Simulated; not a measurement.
A 3-atom cell of K₂Te started from a crystallographic database, relaxed with r2SCAN: space group Fm-3m (No. 225), cubic; a = 8.182 Å in the conventional setting, 45.64 Å³ an atom. Around K lie 4 Te at 3.54 Å; around Te lie 8 K at 3.54 Å. The cell was then strained (x, y and z are the cube axes), with the atoms relaxed again; stress is positive in compression. Calculated for a static, non-magnetic cell.

- Isotropic -1.14 % on every length: the pressure changes by +0.53 GPa, and the HSE06 gap (L → Γ) goes from 2.935 to 3.026 eV.
- Epitaxial strain of +1.91 % in the (001) plane: the free normal strain is -1.45 % and the in-plane stress changes by -0.48 GPa.

(1) What bulk modulus does the isotropic step give?

(2) Give the volume deformation potential of that gap and its pressure coefficient.

(3) What do the film's normal strain and stress say about the elastic constants?

(4) How much elastic energy does the film store, with 45.64 Å³ an atom?

Answers

(1) Δ ln V = 3 ln(0.9886) = -0.0344, so B ≈ −ΔP/Δ ln V = 15 GPa.

(2) a_V = ΔE_g/Δ ln V = (+0.091)/(-0.0344) = -2.65 eV; dE_g/dP = −a_V/B = +172 meV/GPa, with HSE06's gap and r2SCAN's modulus.

(3) ε⊥/ε∥ = (-0.0145)/(+0.0191) = -0.76, which linear elasticity sets to −2C₁₂/C₁₁. The biaxial modulus is M = −Δσ/ε∥ = 25 GPa.

(4) u = M ε∥² = −Δσ ε∥ = +0.48 × (+0.0191) = 0.0092 GPa, and 1 GPa Å³ is 6.2415 meV: 2.61 meV an atom. The total energies of the two runs differ by 2.62 meV an atom.

No spin-orbit coupling is included; it can move band edges with weight on the heavy atoms by tenths of an eV.

Where an edge lies off the special points, it is a point of the mesh or the k point where a search put PBE's edge or least direct gap, reused for the other functionals, whose own edges may lie a little apart.

The meshes of the hybrids are coarse, so their gaps aren't converged to the digits shown.

Wall time of the runs with 3 atoms in the input: r2SCAN single point (3 runs), 2.9 to 8.5 s each; HSE06 single point (2 runs), 38 to 40 s each. They ran on 4 threads of Arm Neoverse N1 or Arm Neoverse V1. Launch command of the longest: `dft run input.yaml --threads 4 --pin off --max-ram 4608MiB --backend cpu --events-out ev --progress --plain --runs-dir out`. Each time covers all that its run computed. The hosts were shared with other jobs. The program was a development build.
